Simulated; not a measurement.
**AgO**

The computed numbers are results of PBEsol, scalar-relativistic (no spin polarisation) in a plane-wave PAW code at 420 eV, Γ-centred 10×10×6 mesh, 0.05 eV Gaussian smearing; PAW files: the program's generated set soft_2.

Space group Cccm (No. 66). a = 4.534 Å, b = 4.582 Å, c = 5.494 Å, α = 90.00°, β = 90.00°, γ = 90.00°
| atom | site | symmetry | x | y | z |
| --- | --- | --- | --- | --- | --- |
| Ag | 4f | ..2/m | 0.7500 | 0.2500 | 0.0000 |
| O | 4a | 222 | 0.5000 | 0.5000 | 0.2500 |

The chain of runs began from a cell as deposited in COD, expanded in volume. The relaxation changed the space group from C2/c to Cccm (read at 0.02 Å), so the results may not describe the measured structure. At a tolerance of 0.15 Å the relaxed cell reads as P4_2/mmc.

The cell above was scaled in volume, and shape and atoms were relaxed at each volume within its symmetry. Energies are counted from the cell above.

```csv
V (Å³/atom),ΔE (meV/atom),P (GPa)
13.70,8.6,5.0
13.98,?,?
14.27,0.0,0.0
14.55,2.0,-2.2
14.84,7.7,-4.2
```

Q: Fill in the withheld row.

A: ΔE (meV/atom): 2.1, P (GPa): 2.4.

Q: What do the points give for the equilibrium volume, the bulk modulus and its pressure derivative (third-order Birch–Murnaghan)?

A: V0 = 14.27 Å³/atom, B0 = 114 GPa, B0′ = 3.6.

B0·V0 = 114.4 GPa × 14.27 Å³ = 10.19 eV/atom sets the scale: near the minimum ΔE ≈ ½ B0 V0 x², with x = V/V0 − 1, and a pressure of 1.1 GPa squeezes the volume by about 1 %. At the ends of the curve: x = −4.0 % predicts 8.1 meV/atom and the run gives 8.6; x = +4.0 % predicts 8.2 meV/atom and the run gives 7.7. The curve is steeper than the parabola on the compressed side and flatter on the expanded side: the bulk modulus rises with pressure. The run is a metal.

Wall times with 4 atoms in the input, where recorded: PBEsol fixed-volume relaxation (4 runs), 24 s each; PBEsol single point, 30 s. They ran on 4 threads (processor not recorded). The times give a sense of scale, and aren't a controlled comparison. The program was a development build.
